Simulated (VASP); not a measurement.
# Hf (Fm-3m) in VASP: settings compared

Aim: see how the results for Hf move with the level of theory and the settings. Levels: RPBE, PW91+D4, r2SCAN, SCAN. Tasks: single point, relaxation of cell and atoms.

Everything below comes from runs of VASP 6.6.1. Logs are shortened: lines on timing, memory, paths and dates and some standing lists are left out, and cuts for length are marked.

### Step 1. Starting point

Symmetry: Fm-3m, No. 225, cubic system. Conventional cell: a = 4.440 Å, b = 4.440 Å, c = 4.440 Å, α = 90.00°, β = 90.00°, γ = 90.00°. Around Hf (site symmetry m-3m) lie 12 Hf at 3.14 Å.

This isn't the form of Hf at room conditions, which is hcp.

### Step 2. Single point, RPBE

File INCAR:

```
PREC = Accurate
ENCUT = 520
EDIFF = 1E-6
ISMEAR = 0
SIGMA = 0.02
LREAL = False
LASPH = True
NELM = 100
ALGO = Normal
ISIF = 2
LWAVE = False
LCHARG = True
GGA = RP
LELF = True
LVHAR = True
```

File KPOINTS:

```
Automatic mesh
0
Gamma
  10 10 10
```

File POSCAR:

```
Hf
1.0
    0.0000000000      2.2200000000      2.2200000000
    2.2200000000      0.0000000000      2.2200000000
    2.2200000000      2.2200000000      0.0000000000
Hf
1
Cartesian
    0.0000000000      0.0000000000      0.0000000000
```

Potentials or basis: VASP PAW PBE potentials, release 54 (Hf_pv).

Started as:

```sh
> cat potpaw_PBE.54/Hf_pv/POTCAR > POTCAR
> mpirun -np 1 vasp_std > vasp.out
```

OUTCAR:

```text
PREC = Accurate
   ENCUT = 520
   EDIFF = 1E-6
   ISMEAR = 0
   LREAL = False
   LASPH = True
   NELM = 100
   ISIF = 2
   GGA = RP

 ion  position               nearest neighbor table
   1  0.000  0.000  0.000-

  LATTYP: Found a face centered cubic cell.
 ALAT       =     4.4400000000

  Lattice vectors:

 A1 = (   0.0000000000,   2.2200000000,   2.2200000000)
 A2 = (   2.2200000000,   0.0000000000,   2.2200000000)
 A3 = (   2.2200000000,   2.2200000000,   0.0000000000)

Analysis of symmetry for initial positions (statically):
=====================================================================
 Subroutine PRICEL returns:
 Original cell was already a primitive cell.

 Routine SETGRP: Setting up the symmetry group for a
 face centered cubic supercell.

 Subroutine GETGRP returns: Found 48 space group operations
 (whereof 48 operations were pure point group operations)
 out of a pool of 48 trial point group operations.

The static configuration has the point symmetry O_h .

Analysis of symmetry for dynamics (positions and initial velocities):
=====================================================================
 Subroutine PRICEL returns:
 Original cell was already a primitive cell.

 Routine SETGRP: Setting up the symmetry group for a
 face centered cubic supercell.

 Subroutine GETGRP returns: Found 48 space group operations
 (whereof 48 operations were pure point group operations)
 out of a pool of 48 trial point group operations.

The dynamic configuration has the point symmetry O_h .

 Subroutine INISYM returns: Found 48 space group operations
 (whereof 48 operations are pure point group operations),
 and found     1 'primitive' translations

----------------------------------------------------------------------------------------

                                     Primitive cell

  volume of cell :      21.8821

  direct lattice vectors                    reciprocal lattice vectors
     0.000000000  2.220000000  2.220000000    -0.225225225  0.225225225  0.225225225
     2.220000000  0.000000000  2.220000000     0.225225225 -0.225225225  0.225225225
     2.220000000  2.220000000  0.000000000     0.225225225  0.225225225 -0.225225225

  length of vectors
     3.139554108  3.139554108  3.139554108     0.390101533  0.390101533  0.390101533

  position of ions in fractional coordinates (direct lattice)
     0.000000000  0.000000000  0.000000000

  ion indices of the primitive-cell ions
   primitive index   ion index
                 1           1

----------------------------------------------------------------------------------------

 KPOINTS: Automatic mesh

Automatic generation of k-mesh.
 Grid dimensions read from file:
 generate k-points for:   10   10   10

 Generating k-lattice:

  Cartesian coordinates                     Fractional coordinates (reciprocal lattice)
    -0.022522523  0.022522523  0.022522523     0.100000000  0.000000000  0.000000000
     0.022522523 -0.022522523  0.022522523     0.000000000  0.100000000  0.000000000
     0.022522523  0.022522523 -0.022522523     0.000000000  0.000000000  0.100000000

  Length of vectors
     0.039010153  0.039010153  0.039010153

  Shift w.r.t. Gamma in fractional coordinates (k-lattice)
     0.000000000  0.000000000  0.000000000

 Subroutine IBZKPT returns following result:
 ===========================================

 Found     47 irreducible k-points:

 Following reciprocal coordinates:
            Coordinates               Weight
  0.000000  0.000000  0.000000      1.000000
  0.100000  0.000000  0.000000      8.000000
  0.200000  0.000000  0.000000      8.000000
  0.300000  0.000000  0.000000      8.000000
  0.400000  0.000000  0.000000      8.000000
  0.500000  0.000000  0.000000      4.000000
[... 39 lines left out ...]
 -0.300000  0.400000  0.200000     24.000000
 -0.300000  0.500000  0.200000     12.000000
   k-points           NKPTS =     47   k-points in BZ     NKDIM =     47   number of bands    NBANDS=      9
   number of dos      NEDOS =    301   number of ions     NIONS =      1
   total plane-waves  NPLWV =  13824
   dimension x,y,z NGX =    24 NGY =   24 NGZ =   24
   dimension x,y,z NGXF=    48 NGYF=   48 NGZF=   48
   ions per type =               1
   NGX,Y,Z   is equivalent  to a cutoff of  12.71, 12.71, 12.71 a.u.
   NGXF,Y,Z  is equivalent  to a cutoff of  25.42, 25.42, 25.42 a.u.
 SYSTEM =  unknown system
   PREC   = accura    normal or accurate (medium, high low for compatibility)
   ISTART =      0    job   : 0-new  1-cont  2-samecut
   ICHARG =      2    charge: 1-file 2-atom 10-const
   ISPIN  =      1    spin polarized calculation?
   LNONCOLLINEAR =      F non collinear calculations
   LSORBIT =      F    spin-orbit coupling
   LASPH  =      T    aspherical Exc in radial PAW
   ENCUT  =  520.0 eV  38.22 Ry    6.18 a.u.   5.84  5.84  5.84*2*pi/ulx,y,z
   NELM   =    100;   NELMIN=  2; NELMDL= -5     # of ELM steps
   EDIFF  = 0.1E-05   stopping-criterion for ELM
   LREAL  =      F    real-space projection
   EDIFFG = 0.1E-04   stopping-criterion for IOM
   NSW    =      0    number of steps for IOM
   IBRION =     -1    ionic relax: 0-MD 1-quasi-New 2-CG
   NFREE  =      0    steps in history (QN), initial steepest desc. (CG)
   ISIF   =      2    stress and relaxation
   ISYM   =      2    0-nonsym 1-usesym 2-fastsym
   POTIM  = 0.5000    time-step for ionic-motion
   TEBEG  =    0.0;   TEEND  =   0.0 temperature during run
   PSTRESS=    0.0 pullay stress
   NELECT =      10.0000    total number of electrons
   NUPDOWN=      -1.0000    fix difference up-down
   EMIN   =  10.00;   EMAX   =-10.00  energy-range for DOS
   EFERMI =   0.00;   METHOD = LEGACY
   ISMEAR =     0;   SIGMA  =   0.02  broadening in eV -4-tet -1-fermi 0-gaus
   EFERMI_NEDOS =   21; number of points for ismear=-14 and -15
   IALGO  =     38    algorithm
   IMIX   =      4    mixing-type and parameters
     AMIX     =   0.40;   BMIX     =  1.00
     AMIX_MAG =   1.60;   BMIX_MAG =  1.00
  volume/ion in A,a.u.               =      21.88       147.67
  Fermi-wavevector in a.u.,A,eV,Ry     =   1.260991  2.382927 21.634588  1.590097
  Thomas-Fermi vector in A             =   2.394472
   LORBIT       =      0    0 simple, 1 ext, 2 COOP (PROOUT), +10 PAW based schemes
   GGA     = RP    functional components
   LHFCALC =     F    Hartree Fock is set to
   AEXX    =    0.0000 exact exchange contribution
   IVDW    =     0    specifies the selected vdW correction
   LEPSILON=     F    determine dielectric tensor
   LRPA    =     F    only Hartree local field effects (RPA)
 non-spin polarized calculation
 Gauss-broadening in eV      SIGMA  =   0.02
  energy-cutoff  :      520.00
  volume of cell :       21.88
 maximum number of plane-waves:       609
   NGX = 11   NGY = 11   NGZ = 11

 number of electron      10.0000000 magnetization

 Free energy of the ion-electron system (eV)
  ---------------------------------------------------
  ext. energy  EPLUGINS =         0.00000000
  ---------------------------------------------------
  free energy    TOTEN  =        -9.41469257 eV

  energy without entropy =       -9.41439230  energy(sigma->0) =       -9.41454243

 E-fermi :   5.0386     XC(G=0): -11.3216

 val. band max:        4.9838256596   @ k =   0.3000   0.0000   0.0000
 cond. band min:       5.0407714126   @ k =  -0.2000   0.1000   0.0000
 fundamental gap:      0.0569457530
 Fermi energy:         5.0386370977

 k-point     1 :       0.0000    0.0000    0.0000
  band No.  band energies     occupation
      1     -24.9560      2.00000
      2     -24.9560      2.00000
      3     -24.9560      2.00000
      4      -2.2880      2.00000
      5       6.4433      0.00000
      6       6.4433      0.00000
      7       6.4433      0.00000
      8       9.3278      0.00000
      9       9.3279      0.00000

 k-point     2 :       0.1000    0.0000    0.0000
  band No.  band energies     occupation
      1     -25.0445      2.00000
      2     -24.9671      2.00000
      3     -24.9671      2.00000
      4      -1.9342      2.00000
      5       6.0914      0.00000
      6       6.6058      0.00000
      7       6.6058      0.00000
      8       9.1538      0.00000
      9       9.1538      0.00000

 k-point     3 :       0.2000    0.0000    0.0000
  band No.  band energies     occupation
      1     -25.2704      2.00000
      2     -24.9962      2.00000
      3     -24.9962      2.00000
      4      -0.9764      2.00000
      5       5.4016      0.00000
      6       6.8417      0.00000
      7       6.8417      0.00000
      8       9.0605      0.00000
      9       9.0605      0.00000

 k-point     4 :       0.3000    0.0000    0.0000
  band No.  band energies     occupation
      1     -25.5386      2.00000
      2     -25.0318      2.00000
      3     -25.0318      2.00000
      4       0.2325      2.00000
      5       4.9838      1.99989
      6       6.6682      0.00000
      7       6.6682      0.00000
      8       9.7614      0.00000
      9       9.7614      0.00000
[... 397 lines left out ...]
 k-point    38 :      -0.4000    0.3000    0.1000
  band No.  band energies     occupation
      1     -25.6634      2.00000
      2     -25.3664      2.00000
      3     -25.1775      2.00000
      4       2.9931      2.00000
      5       3.8176      2.00000
      6       5.1929      0.00000
      7       7.9449      0.00000
      8      10.8882      0.00000
      9      13.2116      0.00000

 k-point    39 :      -0.3000    0.3000    0.1000
  band No.  band energies     occupation
      1     -25.6335      2.00000
      2     -25.3925      2.00000
      3     -25.1497      2.00000
      4       3.0958      2.00000
      5       3.9726      2.00000
      6       4.9207      2.00000
      7       7.8437      0.00000
      8      10.3213      0.00000
      9      12.4159      0.00000

 k-point    40 :      -0.2000    0.3000    0.1000
  band No.  band energies     occupation
      1     -25.5917      2.00000
      2     -25.3171      2.00000
      3     -25.1030      2.00000
      4       2.2298      2.00000
      5       4.3987      2.00000
      6       4.8381      2.00000
      7       7.9502      0.00000
      8       9.2089      0.00000
      9      12.4698      0.00000

 [... further k-points ...]

------------------------ aborting loop because EDIFF is reached ----------------------------------------

  FORCE on cell =-STRESS in cart. coord.  units (eV):
  Direction    XX          YY          ZZ          XY          YZ          ZX
  --------------------------------------------------------------------------------------
  -------------------------------------------------------------------------------------
  Total        0.7266126      0.7266126      0.7266126      0.0000000     -0.0000000      0.0000000
  in kB       53.2015881     53.2015881     53.2015881      0.0000000     -0.0000000      0.0000000
  external PRESSURE =      53.2015881 kB  Pullay stress =       0.0000000 kB

 VOLUME and BASIS-vectors are now :
 -----------------------------------------------------------------------------
  energy-cutoff  :      520.00
  volume of cell :       21.88
      direct lattice vectors                 reciprocal lattice vectors
     0.000000000  2.220000000  2.220000000    -0.225225225  0.225225225  0.225225225
     2.220000000  0.000000000  2.220000000     0.225225225 -0.225225225  0.225225225
     2.220000000  2.220000000  0.000000000     0.225225225  0.225225225 -0.225225225

 POSITION                                       TOTAL-FORCE (eV/Angst)
 -----------------------------------------------------------------------------------
      0.00000      0.00000      0.00000        -0.000000     -0.000000     -0.000000
 -----------------------------------------------------------------------------------
    total drift:                                0.000000      0.000000     -0.000000

  FREE ENERGIE OF THE ION-ELECTRON SYSTEM (eV)
  ---------------------------------------------------
  free  energy   TOTEN  =        -9.4146925683 eV

  energy  without entropy=       -9.4143923015  energy(sigma->0) =       -9.41454243
```

Wall time 5.1 s (1 thread of AMD EPYC 9R45 (Zen 5), shared host); peak memory 0.11 GiB.

What came out:

```
Free energy            : -9.4147 eV
Pressure               : 5.3 GPa
Band gap on the k mesh : none (metal or under the smearing width)
```

Caveat: the PAW data sets were made with another functional, which shifts forces and pressure a little.

(Continued in part 2 of 2.)
